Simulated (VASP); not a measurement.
CoS:

```
Co S
1.0
     3.62338    0.00000    0.00000
     0.00000    3.62338    0.00000
     0.00000    0.00000    5.01289
Co S
2 2
Direct
  0.50000 0.50000 0.00000
  0.00000 0.00000 0.00000
  0.00000 0.50000 0.23491
  0.50000 0.00000 0.76509
```

Measurements of this composition are mostly on another form, of space group No. 194.

- Program: VASP 6.6.1
- Task: single point
- Functional: PBE
- Potentials or basis: VASP PAW PBE potentials, release 64 (Co, S)
- Cutoff: 520 eV
- k mesh: 7 × 7 × 6
- Occupations: fermi-dirac, width 0.05 eV
- Spin: collinear spin, ferromagnetic start
- Starting moments: [2.0, 2.0, 0.0, 0.0] μB

On this cell: pressure 2.9 GPa; largest force 0.400 eV/Å; net moment 0.95 μB per cell; site moments Co +0.45; S +0.02 μB; band gap on the k mesh none (metal or under the smearing width).

The same run follows on a disturbed copy (atoms moved at random, drawn with an rms of 0.05 Å):

```
CELL_PARAMETERS angstrom
3.62338 0.00000 0.00000
0.00000 3.62338 0.00000
0.00000 0.00000 5.01289
ATOMIC_POSITIONS crystal
Co 0.48949 0.49367 0.99728
Co 0.99892 0.00489 0.99776
S 0.99425 0.50042 0.23479
S 0.49681 0.98716 0.76503
```

Q: What changes?

A: The energy (extrapolated to zero smearing) moves by +4.1 meV/atom; pressure 3.0 GPa; largest force 0.621 eV/Å; net moment 0.95 μB per cell; site moments Co +0.44, +0.45; S +0.03, +0.02 μB; band gap on the k mesh none (metal or under the smearing width).

Forces on the atoms (eV/Å):
```
Co   0.332 -0.019  0.132
Co  -0.244 -0.398  0.103
S   -0.127  0.101  0.299
S    0.038  0.316 -0.533
```

Stress tensor (GPa, compression positive):
```
 2.69  0.13 -0.48
 0.13  2.86 -0.57
-0.48 -0.57  3.48
```

Of two timed runs behind this (PBE single point; inputs of 4 atoms), the shorter needed 89 s of wall time and the longer 5.3 min, on one MPI rank of Intel Xeon Platinum 8559C (Emerald Rapids). Launch command: `mpirun -np 1 vasp_std > vasp.out`. The hosts were shared with other jobs, which can slow a run.
